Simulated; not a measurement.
Single run: SrGa$_{4}$

The input file (plane waves):

```yaml
crystal:
  lattice:
    - [-2.21872149, 2.21872149, 5.37190452]
    - [2.21872149, -2.21872149, 5.37190452]
    - [2.21872149, 2.21872149, -5.37190452]
  atoms:
    - { symbol: Sr, position: [0.0, 0.0, 0.0] }
    - { symbol: Ga, position: [0.38, 0.38, 0.0] }
    - { symbol: Ga, position: [0.62, 0.62, 0.0] }
    - { symbol: Ga, position: [0.75, 0.25, 0.5] }
    - { symbol: Ga, position: [0.25, 0.75, 0.5] }
  symmetry: { tolerance: 0.0003 }
kpoints:
  mp_grid: { grid: [6, 6, 6], shift: [0, 0, 0] }
magnetization:
  spin_polarized: false
scf:
  occupations: { method: fermi_dirac }
hamiltonian:
  pseudopotentials: { kind: nc, accuracy: standard }
  xc: r2scan
basis:
  ecutwfc: 500
output:
  forces: true
  stress: true
  eigenvalues: true
```

Run with:

```bash
dft run input.yaml --threads 1 --pin off --max-ram 2560MiB --backend cpu --events-out ev --progress --plain --runs-dir out
```

Origin of the cell: a database entry, scaled a little.

The smearing width isn't typed, so it takes its default of 0.1 eV.

Output (shortened):

```
SCF iter   1: F=—  HF=-9206.672886 eV  Δρ=4.66e-1  dr2=7.35e1  dr2_τ=1.22e3
SCF iter   2: F=—  HF=-9177.217175 eV  Δρ=2.08e-1  dr2=1.23e1  dr2_τ=2.83e1  defer=2
SCF iter   3: F=—  HF=-9171.716442 eV  Δρ=2.70e-2  dr2=1.90e-1  dr2_τ=1.47e0  defer=5
SCF iter   4: F=—  HF=-9171.732314 eV  Δρ=5.77e-3  dr2=1.71e-2  dr2_τ=2.21e-1  defer=9
SCF iter   5: F=—  HF=-9171.734449 eV  Δρ=1.04e-3  dr2=1.20e-3  dr2_τ=1.18e-2  defer=9
SCF iter   6: F=—  HF=-9171.735227 eV  Δρ=2.87e-4  dr2=8.87e-5  dr2_τ=1.69e-4  defer=9
SCF iter   7: F=—  HF=-9171.734926 eV  Δρ=6.27e-5  dr2=5.18e-6  dr2_τ=1.27e-5  defer=9
SCF iter   8: F=—  HF=-9171.734928 eV  Δρ=2.21e-5  dr2=4.60e-7  dr2_τ=8.59e-7  defer=9
SCF iter   9: F=-9171.734928 eV  HF=-9171.734928 eV  Δρ=5.40e-6  dr2=3.52e-8  dr2_τ=4.88e-8
SCF 1 converged in 9 iterations: F = -9171.734928 eV  dr2 = 3.52e-8
SCF converged after 9 iterations
Free energy (F): -9171.734928 eV
Harris-Foulkes:  -9171.734928 eV  (|F-HF|=5.06e-9)
Internal energy: -9171.689008 eV  (E = F + TS)
E sigma→0 (E₀):  -9171.711968 eV
Entropy (-TS):   -0.045921 eV (-9.184 meV/atom)
Fermi energy:    10.782975 eV
[… 14 lines left out …]
  atom   1  Sr     0.000000    -0.000000     0.000000
  atom   2  Ga     0.000000     0.000000     0.366729
  atom   3  Ga    -0.000000     0.000000    -0.366729
  atom   4  Ga     0.000000     0.000000     0.000000
  atom   5  Ga    -0.000000     0.000000    -0.000000
  max |Σ_I F_I| component: 5.55e-17 eV/Å
--- Stress (GPa, compression-positive) ---
       -0.946028       0.000000      -0.000000
        0.000000      -0.946028      -0.000000
       -0.000000      -0.000000      -2.720537
  P = ⅓ Tr σ = -1.5375 GPa (-15.375 kbar)
```

Caveats: settings drawn outside the advised range, so the result may not be the system's; the cutoff lies below the datasets' advice; the k mesh is coarse if the cell is a metal; the norm-conserving files were made for PBE, not for this functional.

The run took 7.8 s on 1 thread of Intel(R) Xeon(R) 6975P-C (Granite Rapids) (shared host), peak memory 0.77 GiB, from the program's own first density.
